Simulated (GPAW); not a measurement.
Runs of GPAW 26.7.0 on SnSe. It takes space group Fm-3m (No. 225, cubic). Conventional cell: a = 6.020 Å, b = 6.020 Å, c = 6.020 Å, α = 90.00°, β = 90.00°, γ = 90.00°. Sn (site symmetry m-3m) is surrounded by 6 Se at 3.01 Å. Around Se (site symmetry m-3m) lie 6 Sn at 3.01 Å. Measurements of this composition are mostly on another form, of space group No. 62.

```tsv
task	level	potentials or basis	spin	cell	k mesh	cutoff (eV)	smearing	maxiter	optimizer	fmax	max steps	target pressure	gap on the mesh (eV)	pressure (GPa)
relaxation of cell and atoms	PBEsol	PAW data sets generated in the run's folder for this functional, pw	off	relaxed to 20 GPa	8 × 8 × 8	600	fermi-dirac 0.05 eV	150	BFGS	0.02 eV/Å	60	20 GPa	0.44	20.0
band structure	PBEsol	PAW data sets generated in the run's folder for this functional, pw	SOC, no magnetisation	as given	8 × 8 × 8	600	fermi-dirac 0.05 eV	150	-	-	-	-	-	-2.1
band structure	PBEsol	PAW data sets generated in the run's folder for this functional, pw	off	as given	8 × 8 × 8	600	fermi-dirac 0.05 eV	150	-	-	-	-	-	-2.1
single point	PBEsol	PAW data sets generated in the run's folder for this functional, pw	off	as given	6 × 6 × 6	500	fermi-dirac 0.05 eV	120	-	-	-	-	0.66	-2.7
relaxation of cell and atoms	PBEsol	PAW data sets generated in the run's folder for this functional, pw	off	relaxed to 30 GPa	8 × 8 × 8	600	fermi-dirac 0.05 eV	150	BFGS	0.02 eV/Å	60	30 GPa	0.21	30.0
single point	LDA	the program's PAW data sets (release 1.2.1) made for this functional, pw	off	as given	6 × 6 × 6	450	fermi-dirac 0.05 eV	120	-	-	-	-	0.61	(b)
relaxation of cell and atoms	PBEsol	PAW data sets generated in the run's folder for this functional, pw	off	relaxed to 10 GPa	8 × 8 × 8	600	fermi-dirac 0.05 eV	150	BFGS	0.02 eV/Å	60	10 GPa	0.58	10.0
relaxation of cell and atoms	PBEsol	PAW data sets generated in the run's folder for this functional, pw	off	relaxed	8 × 8 × 8	600	fermi-dirac 0.05 eV	150	BFGS	0.02 eV/Å	60	-	(c)	0.1
relaxation of cell and atoms	PBEsol	PAW data sets generated in the run's folder for this functional, pw	off	relaxed to 5 GPa	8 × 8 × 8	600	fermi-dirac 0.05 eV	150	BFGS	0.02 eV/Å	60	5 GPa	(a)	4.9
relaxation of cell and atoms	PBEsol	PAW data sets generated in the run's folder for this functional, pw	off	relaxed to 2 GPa	8 × 8 × 8	600	fermi-dirac 0.05 eV	150	BFGS	0.02 eV/Å	60	2 GPa	0.74	2.0
dielectric tensor	LDA	the program's PAW data sets (release 1.2.1) made for this functional, pw	off	as given	6 × 6 × 6	450	fermi-dirac 0.001 eV	150	-	-	-	-	0.61	-
```

Problem. Fill in the values left out.

Solution. (a) 0.67; (b) -4.8; (c) 0.76.

Caveats: spin-orbit coupling is left out, which moves the levels of the heavy elements (some runs); the real-space grid changes only in steps as the cell moves (some runs); the cutoff is short for stress and forces, so pressures can be off by a GPa or more (some runs); spin-orbit coupling was added after a scalar SCF, so levels and gaps hold it while energy, forces, pressure and moments don't (some runs); this program's spin-orbit splittings come out too wide for heavy elements (some runs); the dielectric constant isn't converged in the k mesh (some runs).

A k mesh can miss the band edges, and rows without SOC leave out spin-orbit coupling on Se, Sn.

Cost: 11 timed runs behind this (inputs of 2 atoms) needed 6.3 s to 10 min of wall time each (median 74 s), on one thread of various AMD EPYC, Arm Neoverse and Intel Xeon processors. Of these: LDA single point, 6.3 s; PBEsol single point, 13 s; PBEsol band structure (2 runs), 23 to 24 s each; PBEsol cell relaxation (6 runs), 62 to 94 s each. This isn't a like-for-like benchmark. The hosts were shared, so the times are rough.
